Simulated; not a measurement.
NiPt: tuning lower state search

Input of the first run (lower state search off); the others differ in this setting and in those tied to it:

File input.yaml:

```yaml
crystal:
  lattice:
    - [2.7099397941, 0.0, 0.0]
    - [0.0, 2.7099397941, 0.0]
    - [0.0, 0.0, 3.57832]
  atoms:
    - { symbol: Pt, position: [0.0, 0.0, 0.0] }
    - { symbol: Ni, position: [0.5, 0.5, 0.5], spin: 1.0 }
kpoints:
  mp_grid: { grid: [10, 10, 8] }
scf:
  occupations: { method: fermi_dirac, width: 0.05 }
  lower_state_search: "off"
hamiltonian:
  xc: pbe
  pseudopotentials: { kind: all_electron, lapw: { basis_error: 0.002 } }
magnetization:
  spin_polarized: true
output:
  forces: true
  stress: true
  eigenvalues: true
```

Potentials or basis: all-electron LAPW, scalar-relativistic.

Run with:

```sh
$ dft run input.yaml --threads 32 --pin off --max-ram 65536MiB --backend cpu --events-out ev --progress --plain --runs-dir out
```

The cell comes from a database or a generator and needn't be the stable form of this composition.

Hardware: 32 threads of Arm Neoverse N1.

| lower state search | energy less the last converged row (meV/atom) | SCF cycles | wall time (s) | peak memory (GiB) |
| --- | --- | --- | --- | --- |
| off | 0.00 | 19 | 9.2 | 1 |
| light | 0.00 | 16 | 9.4 | 1 |
| standard | 0.00 | 18 | 11 | 1.1 |
| full | 0.00 | 22 | 89 | 2.3 |

Fastest here: off (9.2 s), level within noise with light; slowest of those that converged: full (89 s). These are single runs, one after another on one machine, so differences under about a fifth mean little.

The run has no spin-orbit coupling, so splittings on Pt are missing.
